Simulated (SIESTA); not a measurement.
Runs of SIESTA 5.4.2 on CuWO4. The typed cell holds 12 atoms: a = 4.696 Å, b = 4.874 Å, c = 5.829 Å, α = 88.37°, β = 82.79°, γ = 87.56°. 

```csv
task,level,potentials or basis,k mesh,gap on the mesh (eV),pressure (GPa),V0 of scaled cells (Å³/atom),B0 (GPa),largest force (eV/Å)
equation of state,PBEsol,"PseudoDojo 0.4 standard (PBEsol files), DZP (energy shift 0.003 Ry; two zetas on semicore shells)",4 × 4 × 4,-,-,11.32,(a),-
band structure,LDA,"PseudoDojo 0.4 standard (LDA files), DZP (energy shift 0.003 Ry; two zetas on semicore shells)",6 × 6 × 5,none,0.0,-,-,3.11
equation of state,LDA,"PseudoDojo 0.4 standard (LDA files), DZP (energy shift 0.003 Ry; two zetas on semicore shells)",4 × 4 × 4,-,-,11.01,(b),-
band structure,PBEsol,"PseudoDojo 0.4 standard (PBEsol files), DZP (energy shift 0.003 Ry; two zetas on semicore shells)",6 × 6 × 5,none,6.6,-,-,3.16
```

Alike in all rows: no spin polarisation; cell as given; smearing fermi-dirac 0.05 eV; grid cutoff 800 Ry; energy shift 0.003 Ry.

Task: Fill in the values left out.

Result: (a) 228; (b) 247.

Caveats: short orbitals over semicore shells can move pressures by several GPa; the basis of atomic orbitals isn't converged, which shifts pressures, moduli and gaps; the run has no spin polarisation; the cell was scaled at fixed shape and fractional positions, which overstates the stiffness of a crystal with free parameters, most of all of layers and chains (some runs); semilocal functionals often make such compounds metallic where correlation or magnetic order opens a gap, which also shifts bond lengths (some runs); forces of over 1 eV/Å show positions far from the minimum, so gaps and moduli don't describe the material at rest (some runs).

A k mesh can miss the band edges, and the runs leave out spin-orbit coupling on W.

A gap of «none» marks a metal or a gap under the smearing width.

Not every run made on this cell is shown here.

Wall times with 12 atoms in the input: LDA band structure, 4.2 min; PBEsol band structure, 4.6 min; LDA equation of state, 21 min; PBEsol equation of state, 26 min. They ran on one thread of Arm Neoverse V1 or Arm Neoverse V2. This isn't a like-for-like benchmark. The hosts were shared with other jobs, which can slow a run.
